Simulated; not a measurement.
# One structure type, several compounds

These are results of DFT, PBEsol, all-electron LAPW, scalar-relativistic, not measurements.

All compounds have space group Fm-3m with 3 atoms in the primitive cell. V0, B0 and B0′ come from third-order Birch–Murnaghan fits to pressures at five volumes, with shape and internal coordinates held; prototypes and MP cells needn't be known phases. No run is spin-polarised.

Spin–orbit coupling is left out, though it moves levels of the heavy atoms by tenths of an eV or more.

Li2O: Li 8c (0.250 0.750 0.750), O 4a (0.000 0.000 0.000); COD 1011372, reported; 9×9×9 mesh, smearing 0.03 eV; no spin
CaF2: Ca 4a (0.000 0.000 0.000), F 8c (0.250 0.750 0.750); COD 5000222, reported; 8×8×8 mesh, smearing 0.02 eV; no spin
K2S: K 8c (0.250 0.750 0.750), S 4a (0.000 0.000 0.000); COD 1011375, reported; 7×7×7 mesh, smearing 0.01 eV; no spin
Ga2Pt: Ga 8c (0.250 0.750 0.750), Pt 4a (0.000 0.000 0.000); COD 9009033, reported; 12×12×12 mesh, smearing 0.05 eV; no spin

Task: Order the compounds by bulk modulus, lowest first.
A. Ga2Pt
B. K2S
C. CaF2
D. Li2O

Result: B (20 GPa), D (83 GPa), C (86 GPa), A (132 GPa).

Time and hardware: 24 timed runs behind this (inputs of 3 atoms) took 4.5 s to 2.4 min of wall time each (median 10 s), on one thread of Arm Neoverse V1 or Arm Neoverse V2. The hosts were shared, so the times are rough. The program was a development build.
